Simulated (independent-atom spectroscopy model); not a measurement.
Calculated thin-foil intensities (RBEB ionisation, xraylib yields and rates) for an ideal detector. Only a fixed set of main lines is modelled (Kα, Kβ; from Sc Lℓ, Lη, Lα, Lβ1-4,6,15, Lγ1-3; from Gd Mα and Mβ, which are rough), and Siegbahn partners within 80 eV are merged at their weighted mean. Lines under 0.5 % are left out. Conditions: 60 keV beam, spectrum up to 40 keV.

Question: Every element of the compound shows at least one peak. Which elements are present, and in what ratio?

| energy (keV) | relative intensity |
| --- | --- |
| 0.678 | 2.1 |
| 0.693 | 0.56 |
| 0.776 | 24.1 |
| 0.791 | 6.9 |
| 0.811 | 3.6 |
| 0.831 | 0.84 |
| 0.866 | 1.3 |
| 0.929 | 57.4 |
| 0.949 | 14.7 |
| 1.022 | 2.9 |
| 2.307 | 100.0 |
| 2.464 | 6.2 |
| 3.045 | 0.92 |
| 3.443 | 24.5 |
| 3.663 | 10.3 |
| 3.734 | 4.3 |
| 3.905 | 2.9 |
| 4.132 | 1.2 |
| 4.376 | 0.84 |
| 6.925 | 22.1 |
| 7.649 | 3.0 |
| 8.041 | 40.5 |
| 8.905 | 5.4 |
| 25.044 | 1.1 |
| 25.271 | 2.0 |
| 28.471 | 0.56 |

In this model the signal per atom, relative to the largest, is 0.841 for the peak at 0.776, 1.00 for the peak at 0.929, 0.871 for the peak at 2.307, 0.854 for the peak at 3.443.

Answer: CoCu₂SnS₄. Assignments: 0.678 Co Lℓ, 0.693 Co Lη, 0.776 Co Lα1,2, 0.791 Co Lβ1, 0.811 Cu Lℓ, 0.831 Cu Lη, 0.866 Co Lβ3,4, 0.929 Cu Lα1,2, 0.949 Cu Lβ1, 1.022 Cu Lβ3,4, 2.307 S Kα1,2, 2.464 S Kβ1,3, 3.045 Sn Lℓ, 3.443 Sn Lα1,2, 3.663 Sn Lβ1, 3.734 Sn Lβ3,4, 3.905 Sn Lβ2,15, 4.132 Sn Lγ1, 4.376 Sn Lγ2,3, 6.925 Co Kα1,2, 7.649 Co Kβ1,3, 8.041 Cu Kα1,2, 8.905 Cu Kβ1,3, 25.044 Sn Kα2, 25.271 Sn Kα1, 28.471 Sn Kβ1,3. Intensity over signal per atom gives Co 24.1/0.841 ≈ 29, Cu 57.4/1.00 ≈ 57, S 100.0/0.871 ≈ 110, Sn 24.5/0.854 ≈ 29, in the ratio 1 : 2 : 4 : 1.
